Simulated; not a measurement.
# InSe: one crystal by all-electron and frozen-core methods

Aim: solve InSe at one geometry with LAPW, all electrons, PAW with frozen cores and datasets made for this crystal, and see where they agree.

A COD entry behind a cell of this session may itself be a prediction, so a difference from it is no test against experiment.

Computed with an electronic-structure code (DFT PBE, scalar-relativistic, unless a step's input says otherwise).

**The experiment to reproduce.**

“The Interaction of Hydrogen with the van der Waals Crystal γ-InSe”, 2020, pmc:7321205 reports, for a bulk crystal of InSe: band gap 1.34 ± 0.002 eV (an exciton energy, a little under the gap) at 10 K; band gap 1.25 eV at 300 K.

The runs below are set against these values where they give the same quantity.

## 1. The starting structure

The structure is trigonal, space group R3m (No. 160). The conventional cell has a = 4.000 Å, b = 4.000 Å, c = 24.950 Å, α = 90.00°, β = 90.00°, γ = 120.00°. In (site symmetry 3m) is surrounded by 3 Se at 2.64 Å and 1 In at 2.80 Å. Around Se (site symmetry 3m) lie 3 In at 2.64 Å.

Structure file:

```
CELL_PARAMETERS angstrom
2.00000 1.15470 8.31667
-2.00000 1.15470 8.31667
0.00000 -2.30940 8.31667
ATOMIC_POSITIONS crystal
In 0.00000 0.00000 0.00000
In 0.11220 0.11220 0.11220
Se 0.61550 0.61550 0.61550
Se 0.83000 0.83000 0.83000
```

The structure is an experimental refinement, used without relaxation.

Atoms are numbered in the order of the input: In1, In2, Se3, Se4.

## 2. LAPW, all electrons

The input, input.yaml:

```yaml
crystal:
  lattice:
    - [1.9999996503, 1.1547003365, 8.31667]
    - [-1.9999996503, 1.1547003365, 8.31667]
    - [0.0, -2.309400673, 8.31667]
  atoms:
    - { symbol: In, position: [0.0, 0.0, 0.0] }
    - { symbol: In, position: [0.1122, 0.1122, 0.1122] }
    - { symbol: Se, position: [0.6155, 0.6155, 0.6155] }
    - { symbol: Se, position: [0.83, 0.83, 0.83] }
kpoints:
  mp_grid: { grid: [7, 7, 7] }
  band_path:
    path:
      - [0.0, 0.0, 0.0]
      - [-0.5, -0.5, -0.5]
      - [-0.5, -0.1795180059, -0.8204819941]
      - [-0.1795180059, 0.1795180059, -0.5]
      - [0.0, 0.0, -0.5]
      - [0.0, 0.0, 0.0]
      - [0.0, 0.3397590029, -0.3397590029]
      - [-0.3397590029, 0.0, -0.6602409971]
      - [-0.5, 0.0, -0.5]
    npoints: 8
scf:
  occupations: { method: fermi_dirac, width: 0.03 }
hamiltonian:
  xc: pbe
  pseudopotentials: { kind: all_electron, lapw: { basis_error: 0.001 } }
output:
  forces: true
  stress: true
  eigenvalues: true
  fatbands: true
  populations: true
  dos: { projected: true, de: 0.2, e_range: [-14, 8] }
```

Log:

```text
In: projections on atomic orbitals take those of the free atom 1s2 2s2 2p6 3s2 3p6 3d10 4s2 4p6 4d10 5s2 5p1, of charge +0.00 (hamiltonian.pseudopotentials.projection_atoms)
Se: projections on atomic orbitals take those of the free atom 1s2 2s2 2p6 3s2 3p6 3d10 4s2 4p4, of charge +0.00 (hamiltonian.pseudopotentials.projection_atoms)
LAPW: plane waves up to 8.444 Å⁻¹, error target 1.0e-3 eV per atom; small_component_spin mean_spin; Se in spheres of 1.267 Å, 24 of its electrons in bands, Dirac shells []; In in spheres of 1.371 Å, 21 of its electrons in bands, Dirac shells []
Engine: dft
Pseudopotentials: kind: all_electron
Pseudopotential: In, LAPW, valence charge 21, Koelling and Harmon's equation, gaussian nucleus
Pseudopotential: Se, LAPW, valence charge 24, Koelling and Harmon's equation, gaussian nucleus
Functional definition: PBE
  parameter kappa = 0.804
  parameter beta = 0.06672455060314922
  exchange = pbe_x(kappa = kappa, mu = beta*pi^2/3)
  correlation = pbe_c(beta = beta)
Crystal: 4 atoms, lattice volume = 115.239 Å³
Basis set: ecut = 271.65664868802185 eV, 1181 PW (Γ), FFT grids on a1−a3, a2−a3, a3, exchange–correlation at level 2
Bands: 54, of which v1, the nominal top of the filled ones, is band 45 counted from 1 (44 counted from 0)
Symmetry: 6 space group operations
Space group: R3m (ITA 160), of the structure as read, at distance tolerance 4.9e-5 Å
k-points: 44 of 343 (time reversal used)
Non-local potential: In, projectors of the file, none
Non-local potential: Se, projectors of the file, none
Initial density: superposition of atomic densities (chi_scale 0.1, normalization cell, long waves 29 % of neutral atoms (reshape's long-wave potential 1.29 eV rms, cloud 2.62 Å wide))
Initial wavefunctions: plane waves of lowest kinetic energy (no species holds an atomic orbital)
Functional: x = pbe(κ = 0.804, μ = 0.2195149727645171), c = pbe(β = 0.06672455060314922)
iter 1 solved again at ethr=1.80e-3 eV; its pass at ethr=1.00e-1 eV (dr2=1.62e0 eV) is discarded
SCF iter   1: F=—  HF=-452345.721596 eV  |F-HF|=—  |Δ(HF+E_count)|=         —  Δρ=2.57e-2  dr2=1.62e0  ethr=1.80e-3  ⟨swp⟩=2.0  Hψ=15033  notcnv=0
preconditioner: auto → Resta (q_TF=auto, 2.618 Å⁻¹)  ε∞=3.0  [insulator: Δε(μ)=0.867 eV  Ē_g=14.908 eV  σ=0.030 eV  W_gap=1.00  n_scr=36 (ndim 8)  ℏωp=21.3 eV  f_vac=0.135  D(μ)=0.00/eV (n_scr^D=0)  ε∞_Penn≈3.0]
SCF iter   2: F=—  HF=-452345.306925 eV  |F-HF|=—  |Δ(HF+E_count)|=   4.15e-1  Δρ=1.18e-2  dr2=2.53e-1  ethr=1.80e-3  ⟨swp⟩=3.0  Hψ=7386  notcnv=0
SCF iter   3: F=—  HF=-452345.278794 eV  |F-HF|=—  |Δ(HF+E_count)|=   2.81e-2  Δρ=6.80e-3  dr2=8.39e-2  ethr=2.82e-4  ⟨swp⟩=2.0  Hψ=7262  notcnv=0
iter 4 solved again at ethr=4.89e-6 eV; its pass at ethr=9.32e-5 eV (dr2=4.40e-3 eV) is discarded
SCF iter   4: F=—  HF=-452345.279004 eV  |F-HF|=—  |Δ(HF+E_count)|=         —  Δρ=1.30e-3  dr2=4.39e-3  ethr=4.89e-6  ⟨swp⟩=2.0  Hψ=12100  notcnv=0
the basis was enlarged: its passes take 564.6 KiB over the memory plan, 1 of 1 planned eigensolver slots
SCF iter   5: F=—  HF=-452345.278870 eV  |F-HF|=—  |Δ(HF+E_count)|=   1.34e-4  Δρ=4.21e-4  dr2=3.69e-4  ethr=4.88e-6  ⟨swp⟩=2.7  Hψ=7023  notcnv=0
SCF iter   6: F=—  HF=-452345.279128 eV  |F-HF|=—  |Δ(HF+E_count)|=   2.58e-4  Δρ=1.93e-4  dr2=6.55e-5  ethr=4.09e-7  ⟨swp⟩=3.0  Hψ=7119  notcnv=0
SCF iter   7: F=—  HF=-452345.279238 eV  |F-HF|=—  |Δ(HF+E_count)|=   1.10e-4  Δρ=6.90e-5  dr2=1.04e-5  ethr=7.28e-8  ⟨swp⟩=3.0  Hψ=7153  notcnv=0
SCF iter   8: F=—  HF=-452345.279248 eV  |F-HF|=—  |Δ(HF+E_count)|=   1.04e-5  Δρ=2.21e-5  dr2=9.42e-7  ethr=1.15e-8  ⟨swp⟩=3.0  Hψ=7223  notcnv=0
SCF iter   9: F=—  HF=-452345.279250 eV  |F-HF|=—  |Δ(HF+E_count)|=   2.15e-6  Δρ=8.12e-6  dr2=1.17e-7  ethr=1.05e-9  ⟨swp⟩=3.0  Hψ=7226  notcnv=0
SCF iter  10: F=-452345.279250 eV  HF=-452345.279250 eV  |F-HF|=5.92e-8  |Δ(HF+E_count)|=   1.11e-7  Δρ=4.37e-6  dr2=2.73e-8  ethr=1.30e-10  ⟨swp⟩=3.0  Hψ=7154  notcnv=0
SCF 1 converged in 10 iterations: F = -452345.279250 eV  dr2 = 2.73e-8
NSCF: frozen V_eff on 65 k-points
SCF converged after 10 iterations
Free energy (F): -452345.279250 eV
Harris-Foulkes:  -452345.279250 eV  (|F-HF|=5.92e-8)
Internal energy: -452345.279250 eV  (E = F + TS)
E sigma→0 (E₀):  -452345.279250 eV
Entropy (-TS):   -0.000000 eV (-0.000 meV/atom)
Fermi energy:    9.471072 eV
--- Per-component energies (eV) ---
  E_band       = -4452.320246
  E_kinetic    = 471366.557269
  E_xc         = -13498.521751
  E_electrostatic = -910213.314769  (all electrons and nuclei)
  E_smearing   = -0.000000  (= −TS)
  E_closure    = 0.000000  (closes the sum)
  E_atoms      = -452331.196338  (free atoms, spherical and without spin; not in F)
  Σ components = -452345.279250   (vs F -452345.279250, Δ=0.00e0)
  Basis errors (estimates in eV, not in F): energy 4.6e-4 per atom: plane waves 4.2e-4 (2.4e-4 summed), levels above the bands 2.9e-119, relativity 4.9e-8, radial functions 3.9e-5, core shells 2.5e-7; eigenvalues (radial functions only) 1.1e-6; not estimated: angular momenta, meshes, grids; target (lapw.basis_error) 1.0e-3; muffin-tin radii Se 1.267 Å, In 1.371 Å
--- Forces (eV/Å), atoms counted from 1 ---
  atom   1  In     0.00000000    -0.00000000     0.21638655
  atom   2  In     0.00000000     0.00000000    -0.21272951
  atom   3  Se     0.00000000     0.00000000    -0.16641289
  atom   4  Se     0.00000000     0.00000000     0.16274984
  max |Σ_I F_I| component: 6.00e-6 eV/Å
--- Stress (GPa, compression-positive) ---
        3.142252       0.000000       0.000000
        0.000000       3.142252      -0.000000
        0.000000      -0.000000       2.439384
  P = ⅓ Tr σ = 2.9080 GPa (29.080 kbar)
--- Band table (eV; the first three rows and the last of 44) ---
  k-point 0: bands = ["-198.5576", "-198.5563", "-138.0344", "-138.0344", "-138.0325", "-138.0325", "-138.0036", "-138.0035", "-106.1803", "-106.1787", "-64.6770", "-64.6770", "-64.6751", "-64.6751", "-64.6541", "-64.6313", "-38.2563", "-38.2563", "-38.2542", "-38.2542", "-38.2311", "-38.2311", "-38.2302", "-38.2302", "-38.2215", "-38.2211", "-5.5927", "-5.4088", "-5.4088", "-5.3273", "-5.3273", "-5.3125", "-5.3125", "-5.1398", "-5.1398", "-5.1289", "-4.3750", "-3.9129", "2.8496", "5.8152", "7.6451", "7.8904", "7.8904", "8.0226", "8.0226", "11.0133", "11.3421", "13.6003", "13.6003", "14.3584", "14.7094", "14.7094", "16.8320", "17.9851"]
  k-point 1: bands = ["-198.5576", "-198.5563", "-138.0344", "-138.0344", "-138.0325", "-138.0325", "-138.0036", "-138.0035", "-106.1803", "-106.1787", "-64.6771", "-64.6770", "-64.6752", "-64.6751", "-64.6541", "-64.6313", "-38.2563", "-38.2563", "-38.2542", "-38.2541", "-38.2311", "-38.2311", "-38.2302", "-38.2301", "-38.2215", "-38.2210", "-5.5978", "-5.4804", "-5.4081", "-5.4056", "-5.3179", "-5.3129", "-5.3022", "-5.1762", "-5.1415", "-5.0664", "-4.1479", "-3.7273", "2.9999", "5.4190", "6.7232", "7.4919", "7.6397", "7.8151", "8.1200", "11.3465", "12.0540", "12.8690", "13.7808", "13.9233", "14.8345", "15.1482", "16.2927", "17.6465"]
  k-point 2: bands = ["-198.5576", "-198.5563", "-138.0344", "-138.0344", "-138.0325", "-138.0325", "-138.0036", "-138.0035", "-106.1803", "-106.1787", "-64.6772", "-64.6771", "-64.6753", "-64.6752", "-64.6541", "-64.6313", "-38.2563", "-38.2562", "-38.2542", "-38.2540", "-38.2311", "-38.2311", "-38.2302", "-38.2301", "-38.2214", "-38.2210", "-5.6637", "-5.5411", "-5.5307", "-5.4033", "-5.3302", "-5.2807", "-5.2736", "-5.1947", "-5.1446", "-5.0122", "-3.6389", "-3.3045", "3.1940", "4.4757", "5.4760", "7.1888", "7.1939", "7.3749", "8.1441", "10.9927", "11.3440", "13.1196", "13.5273", "13.9873", "15.6711", "15.8352", "16.2415", "17.0671"]
  k-point 43: bands = ["-198.5576", "-198.5563", "-138.0344", "-138.0344", "-138.0325", "-138.0325", "-138.0036", "-138.0035", "-106.1803", "-106.1787", "-64.6771", "-64.6770", "-64.6752", "-64.6751", "-64.6541", "-64.6313", "-38.2563", "-38.2563", "-38.2542", "-38.2541", "-38.2311", "-38.2311", "-38.2302", "-38.2301", "-38.2215", "-38.2210", "-5.5961", "-5.4710", "-5.4208", "-5.4059", "-5.3179", "-5.3127", "-5.3022", "-5.1805", "-5.1413", "-5.0663", "-4.0245", "-3.8621", "3.2899", "4.9293", "6.8240", "7.0261", "7.5649", "7.9009", "9.0768", "10.7268", "12.0761", "12.9411", "13.6696", "14.0373", "15.2942", "15.3709", "16.5543", "17.4948"]
--- Löwdin populations: 4 sites ---
  site symbol       q [e]
     0     In     48.8184
     1     In     48.8169
     2     Se     34.1350
     3     Se     34.1294
  spilling = 0.000604 (of n_electrons = 166.000000)
```

It took 3.2 min on 1 thread, shared host.

In short: pressure 2.91 GPa; gap 0.40 eV, direct at T; largest force 0.216 eV/Å.

At the corners of the path (eV, zero at the valence-band top):

```
point  band 42  band 43  band 44  band 45  band 46  band 47  band 48
    Γ    -1.36    -1.36    -1.23    -1.23     1.76     2.09     4.35
    T    -1.43    -1.15    -1.15     0.00     0.40     2.16     4.25
   H2    -3.71    -2.58    -2.30    -1.79     1.65     2.43     3.32
   H0    -3.71    -2.58    -2.30    -1.79     1.65     2.43     3.32
    L    -2.47    -2.40    -2.24    -1.70     1.14     1.98     3.64
    Γ    -1.36    -1.36    -1.23    -1.23     1.76     2.09     4.35
   S0    -3.73    -2.62    -2.28    -1.76     1.71     2.32     3.37
   S2    -3.73    -2.62    -2.28    -1.76     1.71     2.32     3.37
    F    -2.73    -2.56    -2.05    -1.54     1.11     1.98     3.28
```

States per cell in windows of 1 eV (zero at the valence-band top; grid of 0.20 eV, so sharp peaks spill over the borders):

```
from  to  total  Se 4p  In 5p  In 5s
 -10  -9   0.00   0.00   0.00   0.00
  -9  -8   0.00   0.00   0.00   0.00
  -8  -7   0.00   0.00   0.00   0.00
  -7  -6   1.52   0.49   0.13   0.81
  -6  -5   1.62   0.69   0.23   0.60
  -5  -4   0.76   0.40   0.04   0.25
  -4  -3   2.18   1.42   0.60   0.10
  -3  -2   4.10   3.03   0.87   0.10
  -2  -1   3.11   2.17   0.72   0.14
  -1   0   0.71   0.47   0.16   0.05
   0   1   0.00   0.00   0.00   0.00
   1   2   1.44   0.47   0.48   0.35
   2   3   2.55   0.81   0.73   0.78
   3   4   2.01   0.32   1.25   0.10
   4   5   3.68   0.70   2.11   0.21
```

(Part 1 of 2 ends here.)
